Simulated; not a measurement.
Input, command and steps of a relaxation.

```yaml
crystal:
  lattice:
    - [3.8369388295, 2.2152576661, 3.4619287713]
    - [-3.8369388295, 2.2152576661, 3.4619287713]
    - [0.0, -4.2825900746, 3.3672727046]
  atoms:
    - { symbol: In, position: [0.2712526755, 0.2712526755, 0.2712526755] }
    - { symbol: In, position: [0.7287473245, 0.7287473245, 0.7287473245] }
    - { symbol: P, position: [0.7979911534, 0.2428931239, 0.7979911534] }
    - { symbol: P, position: [0.7979911534, 0.7979911534, 0.2428931239] }
    - { symbol: P, position: [0.2428931239, 0.7979911534, 0.7979911534] }
    - { symbol: P, position: [0.2020088466, 0.7571068761, 0.2020088466] }
    - { symbol: P, position: [0.7571068761, 0.2020088466, 0.2020088466] }
    - { symbol: P, position: [0.2020088466, 0.2020088466, 0.7571068761] }
basis:
  ecutwfc: 420
kpoints:
  mp_grid: { grid: [6, 6, 6] }
hamiltonian:
  xc: pbe
scf:
  occupations: { method: gaussian, width: 0.1 }
output:
  forces: true
  stress: true
  eigenvalues: true
relax:
  adjacent_minimum: "off"
  f_tol: 0.008
  max_steps: 40
  cell: { stress_tol: 0.015, fix: [a, b, gamma] }
```

```bash
dft run input.yaml --threads 2 --pin off --max-ram 5120MiB --backend cpu --events-out ev --progress --plain --runs-dir out
```

The calculation used an electronic-structure code, DFT PBE, scalar-relativistic, plane waves, PAW.

Of 6 frames 5 are shown, positions in Å and forces in eV/Å; the SCF threshold varies from step to step. Steps run on the plane waves of an earlier cell, with a Pulay correction in the pressure. The basis is chosen afresh for the last frame, the zero of the energies, and at times for earlier ones too; energy and pressure step there, also at an unchanged geometry. The mark taken_back stands on steps that the optimiser undid.

```xyz
8
Lattice="3.8369 2.2153 3.4619 -3.8369 2.2153 3.4619 0.0000 -4.2826 3.3673" Properties=species:S:1:pos:R:3:forces:R:3 pbc="T T T" step=1 free_energy_over_end_meV_per_atom=5.66 pressure_GPa=-1.74
In    0.0000    0.0401    2.7915    0.0000    0.2123    0.0066
In    0.0000    0.1078    7.4996    0.0000   -0.2123   -0.0066
P     2.1299   -1.1116    6.2905    0.1684    0.3682    0.0908
P     0.0000    2.4953    6.3431    0.0000    0.4350    0.3238
P    -2.1299   -1.1116    6.2905   -0.1684    0.3682    0.0908
P    -2.1299    1.2596    4.0006   -0.1684   -0.3682   -0.0908
P     2.1299    1.2596    4.0006    0.1684   -0.3682   -0.0908
P     0.0000   -2.3474    3.9481    0.0000   -0.4350   -0.3238
8
Lattice="3.8369 2.2033 3.4696 -3.8369 2.2033 3.4696 0.0000 -4.2775 3.3863" Properties=species:S:1:pos:R:3:forces:R:3 pbc="T T T" step=2 free_energy_over_end_meV_per_atom=1.20 pressure_GPa=-1.48
In    0.0000    0.0914    2.7993    0.0000   -0.0338   -0.0056
In    0.0000    0.0376    7.5261    0.0000    0.0338    0.0056
P     2.1258   -1.1157    6.3099    0.1427    0.1707    0.0275
P     0.0000    2.4892    6.3967    0.0000    0.1130    0.1328
P    -2.1258   -1.1157    6.3099   -0.1427    0.1707    0.0275
P    -2.1258    1.2448    4.0155   -0.1427   -0.1707   -0.0275
P     2.1258    1.2448    4.0155    0.1427   -0.1707   -0.0275
P     0.0000   -2.3601    3.9287    0.0000   -0.1130   -0.1328
8
Lattice="3.8369 2.2380 3.4473 -3.8369 2.2380 3.4473 0.0000 -4.2531 3.3061" Properties=species:S:1:pos:R:3:forces:R:3 pbc="T T T" step=3 free_energy_over_end_meV_per_atom=1.52 pressure_GPa=-0.81 taken_back
In    0.0000    0.1274    2.7839    0.0000   -0.0365    0.0071
In    0.0000    0.0954    7.4168    0.0000    0.0365   -0.0071
P     2.1524   -1.0339    6.2368   -0.0261    0.0244   -0.0942
P     0.0000    2.5515    6.3045    0.0000    0.0299    0.1085
P    -2.1524   -1.0339    6.2368    0.0261    0.0244   -0.0942
P    -2.1524    1.2567    3.9639    0.0261   -0.0244    0.0942
P     2.1524    1.2567    3.9639   -0.0261   -0.0244    0.0942
P     0.0000   -2.3287    3.8962    0.0000   -0.0299   -0.1085
8
Lattice="3.8369 2.2160 3.4615 -3.8369 2.2160 3.4615 0.0000 -4.2653 3.3548" Properties=species:S:1:pos:R:3:forces:R:3 pbc="T T T" step=4 free_energy_over_end_meV_per_atom=0.00 pressure_GPa=-1.09
In    0.0000    0.1016    2.7954    0.0000   -0.0016   -0.0080
In    0.0000    0.0651    7.4824    0.0000    0.0016    0.0080
P     2.1391   -1.0796    6.2761   -0.0082    0.0094   -0.0030
P     0.0000    2.5203    6.3762    0.0000    0.0055   -0.0146
P    -2.1391   -1.0796    6.2761    0.0082    0.0094   -0.0030
P    -2.1391    1.2462    4.0017    0.0082   -0.0094    0.0030
P     2.1391    1.2462    4.0017   -0.0082   -0.0094    0.0030
P     0.0000   -2.3536    3.9016    0.0000   -0.0055    0.0146
8
Lattice="3.8369 2.2174 3.4606 -3.8369 2.2174 3.4606 0.0000 -4.2671 3.3534" Properties=species:S:1:pos:R:3:forces:R:3 pbc="T T T" step=6 free_energy_over_end_meV_per_atom=0.00 pressure_GPa=-1.13
In    0.0000    0.0972    2.7918    0.0000   -0.0005   -0.0012
In    0.0000    0.0704    7.4827    0.0000    0.0005    0.0012
P     2.1374   -1.0782    6.2758    0.0013   -0.0003   -0.0026
P     0.0000    2.5243    6.3712    0.0000    0.0023    0.0003
P    -2.1374   -1.0782    6.2758   -0.0013   -0.0003   -0.0026
P    -2.1374    1.2458    3.9987   -0.0013    0.0003    0.0026
P     2.1374    1.2458    3.9987    0.0013    0.0003    0.0026
P     0.0000   -2.3566    3.9033    0.0000   -0.0023   -0.0003
```

Time: 3 min on 2 threads of Intel(R) Xeon(R) Processor @ 2.50GHz (Skylake/Cascade Lake), on a shared host, peak memory 0.68 GiB.